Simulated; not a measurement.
LaCI, space group C2/m, a conversion between chain and input file

Run with the Python package of the program (0.2.0).

`run_convert.py`:
```python
from pathlib import Path

import dft as az

MESH = (5, 5, 2)

laci = (
    az.Lattice.of((3.82022, -2.10141, 0.0), (3.82022, 2.10141, 0.0), (-0.67703, 0.0, 10.83587))
    .atom("La", (0.14395, 0.14395, 0.13903))
    .atom("La", (0.85605, 0.85605, 0.86098))
    .atom("C", (0.42659, 0.42659, 0.02948))
    .atom("C", (0.57341, 0.57341, 0.97052))
    .atom("I", (0.17559, 0.17559, 0.65906))
    .atom("I", (0.82441, 0.82441, 0.34094))
)

calc = (
    laci.calculation()
    .functional(az.Functional.PBESOL)
    .kpoints(*MESH)
    .occupations(az.OccupationsMethod.FIXED)
    .elastic("clamped_ion")
)
Path("written.yaml").write_text(calc.to_yaml())
back = az.Calculation.from_yaml("written.yaml")
print(back.to_python())
print("same input:", back.to_yaml() == calc.to_yaml())
```

```console
$ python run_convert.py
(
    az.Lattice.of(((3.82022, -2.10141, 0.0), (3.82022, 2.10141, 0.0), (-0.67703, 0.0, 10.83587)))
    .atom("La", (0.14395, 0.14395, 0.13903))
    .atom("La", (0.85605, 0.85605, 0.86098))
    .atom("C", (0.42659, 0.42659, 0.02948))
    .atom("C", (0.57341, 0.57341, 0.97052))
    .atom("I", (0.17559, 0.17559, 0.65906))
    .atom("I", (0.82441, 0.82441, 0.34094))
    .calculation()
    .kpoints(5, 5, 2)
    .functional("pbesol")
    .occupations(method="fixed")
    .elastic(mode="clamped_ion")
)

same input: True
```

It writes `written.yaml`:
```yaml
crystal:
  lattice:
    - [3.82022, -2.10141, 0.0]
    - [3.82022, 2.10141, 0.0]
    - [-0.67703, 0.0, 10.83587]
  atoms:
    - { symbol: La, position: [0.14395, 0.14395, 0.13903] }
    - { symbol: La, position: [0.85605, 0.85605, 0.86098] }
    - { symbol: C, position: [0.42659, 0.42659, 0.02948] }
    - { symbol: C, position: [0.57341, 0.57341, 0.97052] }
    - { symbol: I, position: [0.17559, 0.17559, 0.65906] }
    - { symbol: I, position: [0.82441, 0.82441, 0.34094] }
kpoints:
  mp_grid:
    grid: [5, 5, 2]
hamiltonian:
  xc: pbesol
scf:
  occupations:
    method: fixed
elastic:
  mode: clamped_ion
```

The input is only written out: it wasn't run, and its settings aren't tested. The structure comes from a database and needn't be a stable phase.

The run behind this (6 atoms in its input) needed 0.6 s (wall time) on one thread of Arm Neoverse V1. The host was shared with other jobs. The program was a development build.
